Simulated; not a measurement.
TiPt under compression and expansion

```
Ti Pt
1.0
     3.17930    0.00000    0.00000
     0.00000    3.17930    0.00000
     0.00000    0.00000    3.17930
Ti Pt
1 1
Direct
  0.50000 0.50000 0.50000
  0.00000 0.00000 0.00000
```

The cell is the one relaxed in the Materials Project (mp-11552), not relaxed further here; entries there can be hypothetical.

Spin–orbit coupling is left out, though it moves levels of the heavy atoms by tenths of an eV or more.

All numbers are computed: DFT, r2SCAN, all-electron LAPW, scalar-relativistic; DFT, r2SCAN, PAW with the program's default frozen-core files, scalar-relativistic.

For LAPW: a Γ-centred 11×11×11 k mesh, Fermi–Dirac smearing of 0.05 eV, basis error target 0.5 meV/atom, no spin polarisation. PAW takes a cutoff of 500 eV at this cell (files made with PBE, cores remade for this functional). The runs share mesh, smearing and spin set-up. Plane-wave (PAW) pressures include the program's estimate of the Pulay term.

The cell above is scaled evenly, with fractional coordinates and shape held.

(1) Estimate the equilibrium volume and bulk modulus that LAPW (all electrons) gives for this fixed shape.

## Answers

(1) V0 = 15.79 Å³/atom, B0 = 198 GPa, B0′ = 4.5, from a third-order Birch–Murnaghan fit to these pressures:
```tsv
V/V(cell)	V (Å³/atom)	P, LAPW (GPa)	P, PAW (GPa)	free energy over the lowest listed, PAW (meV/atom)
0.9405	15.112	9.56	9.54	19.3
0.9800	15.747	0.52	0.52	0.0
1.0000	16.068	-3.35	-3.35	2.9
1.0200	16.390	-6.81	-6.80	13.2
1.0600	17.032	-12.65	-12.63	52.6
```

Cost: 10 timed runs behind this (inputs of 2 atoms) took 7 to 39 s of wall time each (median 24 s), on one thread (processor not recorded). The program was a development build.
